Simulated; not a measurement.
Input for the program (plane-wave DFT, PAW):

```yaml
crystal:
  lattice:
    - [3.1695151208, 0.0, 0.0]
    - [-1.5847575604, 2.7448806122, 0.0]
    - [0.0, 0.0, 4.7598326472]
  atoms:
    - { symbol: W, position: [0.33333333, 0.66666667, 0.7201524445] }
    - { symbol: W, position: [0.66666667, 0.33333333, 0.2798475555] }
    - { symbol: C, position: [0.0, 0.0, 0.0] }
basis:
  ecutwfc: 420
kpoints:
  mp_grid: { grid: [15, 15, 10] }
hamiltonian:
  xc: pbe
scf:
  occupations: { method: gaussian, width: 0.1 }
output:
  forces: true
  stress: true
  eigenvalues: true
```

Command:
```bash
dft run input.yaml --threads 1 --pin off --max-ram 1331MiB --backend cpu --events-out ev --progress --plain --runs-dir out
```

The calculation used DFT PBE, scalar-relativistic, plane waves, PAW.

Abridged output:

```
Pseudopotentials: kind: paw
Pseudopotential: W, paw, valence charge 14, recommended cutoff 420 eV (normal)
Pseudopotential: C, paw, valence charge 4, recommended cutoff 420 eV (normal)
Functional definition: PBE
Crystal: 3 atoms, lattice volume = 41.410 Å³
Basis set: ecut = 420 eV, 807 PW (Γ), exchange–correlation on 48×48×64 points (8 copies of the dense FFT grid, shifted against one another)
Bands: 20, of which v1, the nominal top of the filled ones, is band 16 counted from 1 (15 counted from 0)
Symmetry: 12 space group operations
Space group: P-3m1 (ITA 164), of the structure as read, at distance tolerance 3.5e-5 Å
k-points: 238 of 2250
Initial density: superposition of atomic densities (neutral atoms: chi_scale 0, normalization atom), corrected by the library's trained network
Initial wavefunctions: pseudopotential atomic-orbital guess
Functional: x = pbe(κ = 0.804, μ = 0.21951497), c = pbe(β = 0.06672455)
SCF iter   1: F=—  HF=-21019.708954 eV  |F-HF|=—  |Δ(HF+E_count)|=         —  Δρ=5.07e-3  dr2=1.12e-2  ethr=1.77e-3  ⟨swp⟩=5.0  Hψ=47368  notcnv=0  defer=4
automatic band count: the SCF goes on with 24 bands, as 20 were too few: the levels above may hold too much charge
SCF iter   2: F=—  HF=-21019.708536 eV  |F-HF|=—  |Δ(HF+E_count)|=   4.18e-4  Δρ=3.27e-3  dr2=5.68e-3  ethr=3.49e-5  ⟨swp⟩=1.0  Hψ=7646  notcnv=0  defer=4
SCF iter   3: F=—  HF=-21019.707804 eV  |F-HF|=—  |Δ(HF+E_count)|=   7.32e-4  Δρ=3.78e-4  dr2=4.87e-5  ethr=1.78e-5  ⟨swp⟩=2.0  Hψ=6973  notcnv=0  defer=4
SCF iter   4: F=—  HF=-21019.707796 eV  |F-HF|=—  |Δ(HF+E_count)|=   8.40e-6  Δρ=1.52e-4  dr2=3.21e-5  ethr=1.52e-7  ⟨swp⟩=2.1  Hψ=8315  notcnv=0  defer=4
SCF iter   5: F=—  HF=-21019.707788 eV  |F-HF|=—  |Δ(HF+E_count)|=   7.54e-6  Δρ=5.15e-5  dr2=1.20e-6  ethr=1.00e-7  ⟨swp⟩=2.0  Hψ=7032  notcnv=0  defer=4
SCF iter   6: F=-21019.707788 eV  HF=-21019.707788 eV  |F-HF|=1.49e-9  |Δ(HF+E_count)|=   1.63e-8  Δρ=8.49e-6  dr2=1.78e-8  ethr=3.13e-10  ⟨swp⟩=6.9  Hψ=24990  notcnv=0
SCF 1 converged in 6 iterations: F = -21019.707788 eV  dr2 = 1.78e-8
SCF converged after 6 iterations
Free energy (F): -21019.707788 eV
Harris-Foulkes:  -21019.707788 eV  (|F-HF|=1.49e-9)
Internal energy: -21019.699287 eV  (E = F + TS)
E sigma→0 (E₀):  -21019.703537 eV
Entropy (-TS):   -0.008502 eV (-2.834 meV/atom)
Fermi energy:    19.384568 eV
--- Per-component energies (eV) ---
  E_band       = -224.444581
  E_kinetic    = 978.317231
  E_local      = -1440.003693  (includes V_loc(G=0)·N_el)
  E_nonlocal   = 26.238136
  E_hartree    = 499.423772
  E_xc         = -578.506294
  E_vxc        = -532.657366  (∫ρ·V_xc dr)
  E_paw        = -17222.861954  (= ΣΔE_a)
  E_vpaw       = -255.185966  (= ΣTr[D̂ρ^β])
  E_aug_tail   = -0.000116  (compensation charges beyond the density's cutoff)
  E_ewald      = -3282.306369
  E_smearing   = -0.008502  (= −TS)
--- Forces (eV/Å), atoms counted from 1 ---
  atom   1  W      0.00000000     0.00000000     2.95910310
  atom   2  W      0.00000000     0.00000000    -2.95910310
  atom   3  C      0.00000000     0.00000000     0.00000000
--- Stress (GPa, compression-positive) ---
      -28.280420       0.000000       0.000000
        0.000000     -28.280420       0.000000
        0.000000       0.000000     -18.880948
  P = ⅓ Tr σ = -25.1473 GPa (-251.473 kbar)
--- Band table (eV; the first three rows and the last of 238) ---
  k-point 0: bands = ["-55.3972", "-55.3161", "-19.9421", "-19.5202", "-19.5202", "-19.3529", "-19.3529", "-19.1753", "5.7506", "12.0567", "15.2236", "15.3779", "15.3779", "17.6618", "17.6618", "18.6182", "19.1234", "19.1234", "19.2843", "19.2843", "20.0031", "25.8977", "25.8977", "26.2958"]
  k-point 1: bands = ["-55.3964", "-55.3169", "-19.9287", "-19.5185", "-19.5185", "-19.3546", "-19.3546", "-19.1903", "5.8008", "11.9445", "15.2593", "15.3044", "15.3044", "17.7332", "17.7332", "18.4685", "18.8296", "18.8296", "19.7375", "19.7375", "20.2906", "25.6216", "25.6216", "25.9746"]
  k-point 2: bands = ["-55.3940", "-55.3193", "-19.8908", "-19.5140", "-19.5140", "-19.3593", "-19.3593", "-19.2325", "5.9388", "11.6502", "15.1421", "15.1421", "15.3571", "17.7108", "17.7108", "18.2230", "18.9182", "18.9182", "20.2836", "20.2836", "20.8970", "24.9100", "24.9100", "25.2949"]
  k-point 237: bands = ["-55.3375", "-55.3375", "-19.8549", "-19.8549", "-19.7701", "-19.5664", "-19.3058", "-19.3058", "7.8669", "12.9641", "12.9641", "14.2143", "15.9736", "16.6599", "16.6599", "19.9170", "20.5827", "20.5827", "21.7866", "21.7866", "23.7048", "24.9331", "25.1448", "25.1448"]
```

Self-consistency was reached.

Spin–orbit coupling is left out, which can shift energies with elements as heavy as these.

Timing: the PBE single point behind this (3 atoms in its input) took 20 s (wall time) on one thread (processor not recorded). The program was a development build.
